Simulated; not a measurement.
## GaF3: consecutive steps of a trajectory

Level of theory: DFT PBE, scalar-relativistic, plane waves, PAW. Settings: plane waves to 420 eV, k-mesh 2×2×2 (shifted by 0.5, 0.5, 0.5 steps), Fermi–Dirac smearing 0.039 eV. The mesh is coarse. No spin polarisation.

16 atoms, starting at 1.01 times the perfect crystal's volume (space group R-3c, the cell as given, not relaxed at this level); Langevin thermostat at 450 K (friction 0.05 fs⁻¹), fixed cell; 80 steps of 2 fs. The run is short and not equilibrated.

Positions in Å, velocities in 0.01 Å/fs, forces in eV/Å; dE is the potential energy from the first frame shown.

```xyz
16
Lattice="-2.5143 -4.3549 0.0000 -2.5143 1.4517 4.3444 -5.0286 2.9033 -4.3444" Properties=species:S:1:pos:R:3:v100:R:3:forces:R:3 pbc="T T T" time_fs=108.00 dE_eV=0.0000 T_K=460
Ga   -2.4914   -1.4059    2.2136   -0.3388   -0.1767    0.1380   -0.2363    0.2865   -0.6458
Ga   -2.5082    1.4587   -2.2121   -0.1903    0.1973    0.0319   -0.4160    0.1155    1.0427
Ga   -5.1467    0.0565    0.0017    0.0552    0.0680    0.2717    0.9781   -1.9261    0.8586
Ga    0.0248    0.0412    0.0164    0.1744    0.2787   -0.3688   -0.0969    0.2527    0.3457
F    -6.6916    0.1699   -1.0408   -0.3956    0.2664   -0.6319    0.1414   -0.3105    0.3671
F    -1.5276    0.2516   -0.9798    0.4555    0.3688   -0.1197   -0.7448   -0.1626   -0.3452
F    -6.9725    2.8900   -0.9972   -0.6746    0.3263   -0.3121    0.1444    0.2811    0.3822
F    -4.5755   -1.5238   -0.9197    0.0342   -0.5128    0.9124   -0.0934    0.0024   -0.2563
F    -4.1238   -1.6572    3.1395   -0.5615   -0.2880   -0.1891   -0.1162   -0.1173    0.9125
F    -4.0545    1.0311   -1.0871   -0.3840   -0.5494    0.5310    0.7764    0.7826   -0.9977
F    -3.4216   -0.1233    1.1872    0.7450    0.1390   -0.2769   -0.7245    0.0680   -0.6407
F    -5.9453   -1.5124   -3.2547   -0.8043   -0.5360    0.1481    0.5872   -0.5907    0.3914
F    -3.0474   -2.8752    1.1802    0.4280    0.3104    0.2996    0.0515   -0.1769   -0.6538
F    -5.6450    1.5977    0.8643    0.8459   -0.1186   -0.0139   -0.1159    0.3881    0.9807
F    -5.8220    1.7453   -3.0022    0.7731    0.2836    0.1595   -0.2187    0.0034   -0.5681
F    -5.8846   -1.3247    1.3340   -0.0475   -0.1342   -0.4964    0.0835    1.1038   -1.1732
16
Lattice="-2.5143 -4.3549 0.0000 -2.5143 1.4517 4.3444 -5.0286 2.9033 -4.3444" Properties=species:S:1:pos:R:3:v100:R:3:forces:R:3 pbc="T T T" time_fs=110.00 dE_eV=0.0629 T_K=431
Ga   -2.4989   -1.4083    2.2146   -0.4082   -0.0588   -0.0461   -0.0340    0.4937   -0.7116
Ga   -2.5114    1.4621   -2.2116   -0.1306    0.1481    0.0150   -0.3423    0.1020    1.1112
Ga   -5.1457    0.0582    0.0074    0.0425    0.1037    0.2916    0.8102   -2.1320    0.7605
Ga    0.0280    0.0464    0.0082    0.1384    0.2452   -0.4478   -0.2324    0.1879    0.5358
F    -6.7010    0.1759   -1.0513   -0.5400    0.3305   -0.4092    0.3559   -0.3916    0.5921
F    -1.5198    0.2579   -0.9819    0.3180    0.2662   -0.0980   -0.8903   -0.1420   -0.4079
F    -6.9841    2.8969   -1.0027   -0.4768    0.3577   -0.2438    0.1912    0.1612    0.3488
F    -4.5755   -1.5327   -0.9037   -0.0358   -0.3722    0.6756   -0.1273    0.0047   -0.3549
F    -4.1349   -1.6645    3.1347   -0.5457   -0.4370   -0.2910   -0.0550    0.0068    0.8664
F    -4.0622    1.0245   -1.0763   -0.3719   -0.1096    0.5354    0.9535    0.8698   -1.1880
F    -3.4078   -0.1188    1.1801    0.6286    0.3023   -0.4303   -0.7569    0.0328   -0.5947
F    -5.9596   -1.5267   -3.2525   -0.6154   -0.8917    0.0802    0.7495   -0.5211    0.4382
F    -3.0420   -2.8667    1.1869    0.1124    0.5258    0.3626    0.0102   -0.3249   -0.8150
F    -5.6274    1.5951    0.8650    0.9112   -0.1323    0.0817   -0.2465    0.4977    1.0469
F    -5.8060    1.7499   -3.0000    0.8159    0.1803    0.0578   -0.3785    0.0094   -0.5363
F    -5.8842   -1.3267    1.3237    0.0840   -0.0700   -0.5372   -0.0072    1.1458   -1.0916
16
Lattice="-2.5143 -4.3549 0.0000 -2.5143 1.4517 4.3444 -5.0286 2.9033 -4.3444" Properties=species:S:1:pos:R:3:v100:R:3:forces:R:3 pbc="T T T" time_fs=112.00 dE_eV=0.1264 T_K=417
Ga   -2.5069   -1.4098    2.2129   -0.3880   -0.0931   -0.1199    0.1686    0.6605   -0.7138
Ga   -2.5129    1.4640   -2.2119   -0.0128    0.0412   -0.0412   -0.3021    0.0773    1.1889
Ga   -5.1447    0.0598    0.0135    0.0527    0.0484    0.3207    0.7271   -2.3378    0.5881
Ga    0.0302    0.0508   -0.0017    0.0850    0.1943   -0.5437   -0.2890    0.1103    0.7897
F    -6.7100    0.1759   -1.0570   -0.3559   -0.3346   -0.1562    0.4827   -0.3867    0.7123
F    -1.5138    0.2627   -0.9815    0.2738    0.2076    0.1399   -1.0466   -0.1194   -0.4847
F    -6.9940    2.9041   -1.0089   -0.5174    0.3559   -0.3760    0.2269    0.0142    0.2893
F    -4.5760   -1.5394   -0.8907   -0.0065   -0.2970    0.6203   -0.1309    0.0165   -0.4352
F    -4.1472   -1.6705    3.1298   -0.6828   -0.1591   -0.2017    0.0411    0.1388    0.8024
F    -4.0704    1.0280   -1.0675   -0.4466    0.4601    0.3395    1.0806    0.8855   -1.3259
F    -3.3984   -0.1100    1.1718    0.3188    0.5807   -0.3922   -0.7500   -0.0458   -0.5185
F    -5.9683   -1.5473   -3.2487   -0.2535   -1.1617    0.2920    0.8091   -0.3992    0.4091
F    -3.0392   -2.8603    1.1930    0.1622    0.1070    0.2407   -0.0100   -0.4547   -0.9586
F    -5.6103    1.5889    0.8644    0.7871   -0.4755   -0.1315   -0.3851    0.6689    1.1624
F    -5.7899    1.7535   -2.9992    0.7815    0.1757    0.0304   -0.5491    0.0100   -0.5070
F    -5.8841   -1.3289    1.3129   -0.0770   -0.1426   -0.5302   -0.0737    1.1620   -0.9987
16
Lattice="-2.5143 -4.3549 0.0000 -2.5143 1.4517 4.3444 -5.0286 2.9033 -4.3444" Properties=species:S:1:pos:R:3:v100:R:3:forces:R:3 pbc="T T T" time_fs=114.00 dE_eV=0.1806 T_K=402
Ga   -2.5124   -1.4110    2.2098   -0.1635   -0.0219   -0.1907    0.3283    0.7466   -0.6338
Ga   -2.5140    1.4637   -2.2121   -0.1043   -0.0716    0.0208   -0.2616    0.0700    1.2463
Ga   -5.1435    0.0597    0.0180    0.0683   -0.0598    0.1250    0.7345   -2.5058    0.3852
Ga    0.0306    0.0545   -0.0123   -0.0470    0.1680   -0.5080   -0.2379    0.0258    1.0788
F    -6.7157    0.1672   -1.0568   -0.2126   -0.5214    0.1756    0.4920   -0.2714    0.7047
F    -1.5082    0.2701   -0.9776    0.2761    0.5392    0.2367   -1.2332   -0.1145   -0.5787
F    -7.0024    2.9107   -1.0144   -0.3183    0.2911   -0.1857    0.2589   -0.1535    0.2078
F    -4.5771   -1.5452   -0.8800   -0.1081   -0.2858    0.4523   -0.0987    0.0419   -0.5011
F    -4.1627   -1.6740    3.1262   -0.8504   -0.1821   -0.1668    0.2204    0.2686    0.6941
F    -4.0769    1.0402   -1.0617   -0.1945    0.7553    0.2364    1.1248    0.8150   -1.3779
F    -3.3933   -0.1016    1.1652    0.1863    0.2562   -0.2677   -0.7145   -0.1329   -0.4425
F    -5.9747   -1.5692   -3.2420   -0.3831   -1.0250    0.3736    0.8043   -0.2569    0.3187
F    -3.0344   -2.8561    1.1976    0.3253    0.3137    0.2155   -0.0310   -0.5337   -1.0438
F    -5.5924    1.5804    0.8639    0.9954   -0.3695    0.0932   -0.5237    0.8517    1.2870
F    -5.7735    1.7571   -3.0013    0.8557    0.1845   -0.2377   -0.7346   -0.0103   -0.4562
F    -5.8856   -1.3319    1.3003   -0.0694   -0.1636   -0.7232   -0.1281    1.1595   -0.8887
16
Lattice="-2.5143 -4.3549 0.0000 -2.5143 1.4517 4.3444 -5.0286 2.9033 -4.3444" Properties=species:S:1:pos:R:3:v100:R:3:forces:R:3 pbc="T T T" time_fs=116.00 dE_eV=0.2252 T_K=416
Ga   -2.5142   -1.4133    2.2049   -0.0076   -0.2141   -0.2914    0.4390    0.8534   -0.4545
Ga   -2.5173    1.4632   -2.2117   -0.2228    0.0183    0.0192   -0.1567    0.0946    1.2843
Ga   -5.1407    0.0581    0.0205    0.2147   -0.1016    0.1260    0.7113   -2.5640    0.2779
Ga    0.0300    0.0561   -0.0224   -0.0107   -0.0049   -0.4999   -0.1431   -0.0134    1.3662
F    -6.7195    0.1557   -1.0523   -0.1674   -0.6195    0.2740    0.4657   -0.1100    0.6462
F    -1.5040    0.2837   -0.9699    0.1399    0.8157    0.5333   -1.4226   -0.1290   -0.6809
F    -7.0083    2.9187   -1.0169   -0.2681    0.4930   -0.0632    0.2855   -0.3911    0.0597
F    -4.5808   -1.5512   -0.8712   -0.2613   -0.3076    0.4261   -0.0456    0.0733   -0.5623
F    -4.1780   -1.6766    3.1259   -0.6732   -0.0725    0.1298    0.4505    0.4089    0.5433
F    -4.0811    1.0522   -1.0568   -0.2304    0.4394    0.2559    1.1164    0.7352   -1.3897
F    -3.3895   -0.0978    1.1597    0.1963    0.1209   -0.2780   -0.6726   -0.1897   -0.3751
F    -5.9788   -1.5888   -3.2361   -0.0320   -0.9271    0.2193    0.7709   -0.1050    0.2233
F    -3.0270   -2.8489    1.2003    0.4100    0.3956    0.0502   -0.0648   -0.6438   -1.1196
F    -5.5725    1.5766    0.8691    0.9866   -0.0043    0.4268   -0.6349    0.8745    1.3002
F    -5.7571    1.7616   -3.0072    0.7717    0.2594   -0.3538   -0.9138   -0.0465   -0.3689
F    -5.8879   -1.3333    1.2850   -0.1623    0.0239   -0.8015   -0.1854    1.1524   -0.7502
16
Lattice="-2.5143 -4.3549 0.0000 -2.5143 1.4517 4.3444 -5.0286 2.9033 -4.3444" Properties=species:S:1:pos:R:3:v100:R:3:forces:R:3 pbc="T T T" time_fs=118.00 dE_eV=0.2520 T_K=410
Ga   -2.5145   -1.4176    2.1983   -0.0251   -0.2138   -0.3682    0.5604    1.0139   -0.1980
Ga   -2.5205    1.4635   -2.2111   -0.0966    0.0082    0.0421   -0.0377    0.0970    1.3509
Ga   -5.1365    0.0552    0.0230    0.2009   -0.1879    0.1238    0.6490   -2.5145    0.2465
Ga    0.0300    0.0562   -0.0316    0.0088    0.0187   -0.4184   -0.0557   -0.0305    1.6271
F    -6.7228    0.1439   -1.0428   -0.1662   -0.5582    0.6690    0.4233    0.0607    0.5523
F    -1.5027    0.2976   -0.9593   -0.0154    0.5798    0.5246   -1.5638   -0.1410   -0.7766
F    -7.0126    2.9290   -1.0193   -0.1605    0.5292   -0.1858    0.3063   -0.6611   -0.1210
F    -4.5848   -1.5579   -0.8658   -0.1338   -0.3614    0.1086    0.0044    0.1087   -0.5990
F    -4.1881   -1.6775    3.1293   -0.3246   -0.0043    0.2059    0.6443    0.5352    0.3860
F    -4.0861    1.0590   -1.0543   -0.2665    0.2451   -0.0095    1.0945    0.6813   -1.3871
F    -3.3870   -0.0994    1.1522    0.0624   -0.2871   -0.4640   -0.6344   -0.2131   -0.3094
F    -5.9782   -1.6103   -3.2319    0.0869   -1.2137    0.1925    0.6675    0.0875    0.1075
F    -3.0163   -2.8392    1.1991    0.6562    0.5676   -0.1699   -0.1174   -0.8148   -1.2036
F    -5.5534    1.5776    0.8788    0.9232    0.0926    0.5336   -0.7041    0.7488    1.2132
F    -5.7462    1.7664   -3.0137    0.3152    0.2204   -0.2863   -1.0380   -0.0755   -0.2862
F    -5.8916   -1.3295    1.2692   -0.2106    0.3556   -0.7746   -0.1987    1.1174   -0.6024
16
Lattice="-2.5143 -4.3549 0.0000 -2.5143 1.4517 4.3444 -5.0286 2.9033 -4.3444" Properties=species:S:1:pos:R:3:v100:R:3:forces:R:3 pbc="T T T" time_fs=120.00 dE_eV=0.2520 T_K=380
Ga   -2.5155   -1.4222    2.1917   -0.0705   -0.2389   -0.2942    0.6977    1.2164    0.0791
Ga   -2.5236    1.4629   -2.2087   -0.2107   -0.0637    0.1976    0.0866    0.1015    1.4067
Ga   -5.1309    0.0510    0.0251    0.3574   -0.2279    0.0866    0.5891   -2.3829    0.2344
Ga    0.0308    0.0566   -0.0381    0.0731    0.0177   -0.2281   -0.0121   -0.0229    1.8141
F    -6.7263    0.1340   -1.0283   -0.1828   -0.4263    0.7725    0.3884    0.2167    0.4379
F    -1.5034    0.3054   -0.9511   -0.0567    0.1938    0.2899   -1.6161   -0.1455   -0.8215
F    -7.0182    2.9417   -1.0239   -0.4013    0.7241   -0.2916    0.3292   -0.9164   -0.2903
F    -4.5855   -1.5657   -0.8643    0.0632   -0.4176    0.0404    0.0385    0.1647   -0.6013
F    -4.1912   -1.6767    3.1337    0.0208    0.0822    0.2269    0.7503    0.6248    0.2680
F    -4.0874    1.0640   -1.0553    0.1296    0.2489   -0.0851    1.0055    0.6149   -1.3298
F    -3.3906   -0.1057    1.1408   -0.4268   -0.3447   -0.6795   -0.5747   -0.2205   -0.2355
F    -5.9763   -1.6296   -3.2294    0.1021   -0.7044    0.0542    0.5421    0.2702   -0.0023
F    -3.0032   -2.8287    1.1963    0.6540    0.4703   -0.1208   -0.1870   -1.0284   -1.3088
F    -5.5350    1.5794    0.8925    0.9142    0.0792    0.8309   -0.7491    0.5413    1.0478
F    -5.7419    1.7728   -3.0174    0.1133    0.4264   -0.0790   -1.1105   -0.0981   -0.2239
F    -5.8968   -1.3228    1.2556   -0.3076    0.3091   -0.5783   -0.1780    1.0643   -0.4748
```

Question: What is the next frame? The thermostat's random kicks make it one of many possible.

Answer:
```xyz
16
Lattice="-2.5143 -4.3549 0.0000 -2.5143 1.4517 4.3444 -5.0286 2.9033 -4.3444" Properties=species:S:1:pos:R:3:v100:R:3:forces:R:3 pbc="T T T" time_fs=122.00 dE_eV=0.2334 T_K=409
Ga   -2.5145   -1.4273    2.1857    0.1663   -0.2707   -0.2976    0.7778    1.3589    0.2774
Ga   -2.5276    1.4614   -2.2053   -0.1885   -0.0881    0.1459    0.2451    0.1129    1.4680
Ga   -5.1248    0.0461    0.0278    0.2497   -0.2632    0.1744    0.5479   -2.2307    0.2082
Ga    0.0337    0.0579   -0.0419    0.2164    0.1159   -0.1512   -0.0368   -0.0140    1.9070
F    -6.7319    0.1267   -1.0100   -0.3789   -0.2913    1.0589    0.3638    0.3476    0.3008
F    -1.5062    0.3109   -0.9456   -0.2260    0.3560    0.2605   -1.5784   -0.1573   -0.8188
F    -7.0260    2.9535   -1.0305   -0.3804    0.4438   -0.3746    0.3546   -1.1132   -0.4194
F    -4.5804   -1.5700   -0.8650    0.4568   -0.0095   -0.1131    0.0504    0.2010   -0.6108
F    -4.1900   -1.6757    3.1385    0.1022    0.0204    0.2482    0.8150    0.6895    0.1630
F    -4.0884    1.0701   -1.0587   -0.2377    0.3598   -0.2574    0.8912    0.5401   -1.2440
F    -3.3987   -0.1144    1.1283   -0.3708   -0.5293   -0.5631   -0.4809   -0.2363   -0.1481
F    -5.9717   -1.6455   -3.2265    0.3543   -0.8768    0.2232    0.3998    0.4418   -0.1148
F    -2.9936   -2.8237    1.1905    0.2989    0.0226   -0.4630   -0.2204   -1.1394   -1.3357
F    -5.5167    1.5818    0.9044    0.9189    0.1534    0.3459   -0.7927    0.3355    0.8762
F    -5.7388    1.7802   -3.0196    0.1917    0.3029   -0.1392   -1.1701   -0.1339   -0.1704
F    -5.9023   -1.3156    1.2408   -0.2430    0.4081   -0.8916   -0.1662    0.9977   -0.3385
```

Cost: 1 run of about 9.1 core-minutes (earlier runs that led there not counted), on Arm Neoverse V1 (shared hosts).